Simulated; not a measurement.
## Notes on Si₂N₂O

```yaml
crystal:
  lattice:
    - [4.38095, 2.69978, 0.00000]
    - [4.38095, -2.69978, 0.00000]
    - [0.00000, 0.00000, -4.77760]
  atoms:
    - { symbol: O, position: [0.21700, 0.78300, 0.77000] }
    - { symbol: O, position: [0.78300, 0.21700, 0.27000] }
    - { symbol: Si, position: [0.32600, 0.03200, 0.70300] }
    - { symbol: Si, position: [0.67400, 0.96800, 0.20300] }
    - { symbol: Si, position: [0.96800, 0.67400, 0.70300] }
    - { symbol: Si, position: [0.03200, 0.32600, 0.20300] }
    - { symbol: N, position: [0.34190, 0.08790, 0.36000] }
    - { symbol: N, position: [0.65810, 0.91210, 0.86000] }
    - { symbol: N, position: [0.91210, 0.65810, 0.36000] }
    - { symbol: N, position: [0.08790, 0.34190, 0.86000] }
```

Single point with PBE, no spin polarisation. Cutoff 420 eV, PAW datasets, 6×6×6 Γ-centred k mesh, fermi-dirac filling (width 0.1 eV).

Task: What does the stress say?

Result: The pressure is 15.0 GPa (compression positive), so with the atoms held at these fractions the cell would first expand; the forces are large, so a full relaxation may end otherwise. The principal stresses 6.8, 18.0, 20.2 GPa differ, so its shape would change too.

Task: Metal or insulator? Give the gap.

Result: The gap is 5.61 eV, direct at the points sampled.

Task: Where is the largest force?

Result: The largest is on Si5 (and as large on other atoms): 1.77 eV/Å, components (1.43, 0.77, -0.71). It makes 19° with the line to a nearest neighbour, O1 at 1.64 Å, pointing towards it.

Task: Is it stable against the elements?

Result: -1.56 eV an atom against the elements' usual phases (free molecules for gases, crystals otherwise, with no correction for O₂ or N₂), so it is bound against them; other compounds may still compete. Relaxing would lower it.

Origin: a database entry at a rescaled volume. Caveats: atoms or cell far from equilibrium.

Run time: the run behind this (10 atoms in its input) took 2 min on one thread (processor not recorded). The program was a development build.
